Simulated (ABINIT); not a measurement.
Here is an ABINIT 10.8.3 (patched build) calculation.

Contents of run.abi:

```
# Pseudopotentials
pp_dirpath "./"
pseudos "Se_ONCV_PBE-1.2.upf, Ti_ONCV_PBE-1.2.upf"

# Structure
acell 3*1.0 Angstrom
rprim
     3.5590000000     0.0000000000     0.0000000000
    -1.7795000000     3.0821844121     0.0000000000
     0.0000000000     0.0000000000     6.2200000000
ntypat 2
znucl 34 22
natom 4
typat 1 1 2 2
xred
     0.6666666667     0.3333333333     0.7500000000
     0.3333333333     0.6666666667     0.2500000000
     0.0000000000     0.0000000000     0.5000000000
     0.0000000000     0.0000000000     0.0000000000

# Plane-wave basis
ecut 26.0

# k points
kptopt 1
ngkpt 9 9 5
nshiftk 1
shiftk 0.0 0.0 0.0

# Exchange and correlation
ixc 11

# Bands and occupations
nband 22
occopt 3
tsmear 0.05 eV

# SCF cycle
nstep 100
tolvrs 1.0e-10

# Output
iomode 3
prtwf 0
prtden 0
prteig 0
prtebands 0
enunit 2
```

Potentials or basis: SG15 NC PBE v1.2.

Launch:

```console
$ abinit run.abi > log 2>&1
```

(1) What does it give for the band gap on the k mesh?

(2) What does it give for the pressure?

## Answers

(1) none (metal or under the smearing width).

(2) 4.6 GPa.

Run time: the PBE single point behind this (4 atoms in its input) took 2.7 min (wall time) on one thread of Arm Neoverse V1. The host was shared, so the time is rough.
